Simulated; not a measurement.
Nb2O5: enthalpy against pressure

Nb2O5, C2/m, a = 12.895 Å, b = 3.824 Å, c = 3.983 Å, β = 90.7°. The structure is a Materials Project entry; whether it is the stable form wasn't checked. The program: r2SCAN, PAW, 500 eV, Γ-centred 6×6×6 mesh on 7 atoms, Gaussian smearing 0.02 eV; no spin polarisation. Cell and atoms are relaxed at each pressure, and no other structure is tried, so the rows at high pressure may lie past a change of phase. y is the enthalpy over the state at zero pressure; there V0 = 14.026 Å³/atom. The pressures are the targets, met within 0.01 GPa.

| P (GPa) | y (eV/atom) |
| --- | --- |
| -2.0 | ? |
| 0.0 | 0.0000 |
| 2.0 | 0.1740 |
| 5.0 | 0.4312 |
| 10.0 | 0.8512 |
| 20.0 | 1.6635 |

Fit y = c1 P + c2 P² + c3 P³ to the other rows, say what c1 and c2 mean, and predict the missing value.

Least squares on the rows shown. y = 0.087481 P − 0.00025711 P² + 2.0906×10⁻⁶ P³. Since dH/dP = V, c1 is V0: 0.087481 eV/GPa × 160.2 = 14.014 Å³ against 14.026; c2 = −V0/(2B0) gives B0 = 170 GPa, where a Birch–Murnaghan fit to the volumes of the same runs (not shown) gives 154 GPa: a cubic over this range folds the higher terms into c2. At P = -2.0 the fit asked for gives -0.1760 eV/atom. The run gave -0.1763 eV/atom, so the fit is 0.0003 eV/atom too high, a small miss on the scale of the series.

Run times: 11 of the runs behind this (inputs of 7 atoms) took 18 to 79 s of wall time each (median 41 s), on 2 threads of Arm Neoverse V2 or virtual AMD Turin (Zen 5). Of these: r2SCAN cell relaxation, 79 s. The hosts were shared, so the times are rough. The program was a development build.
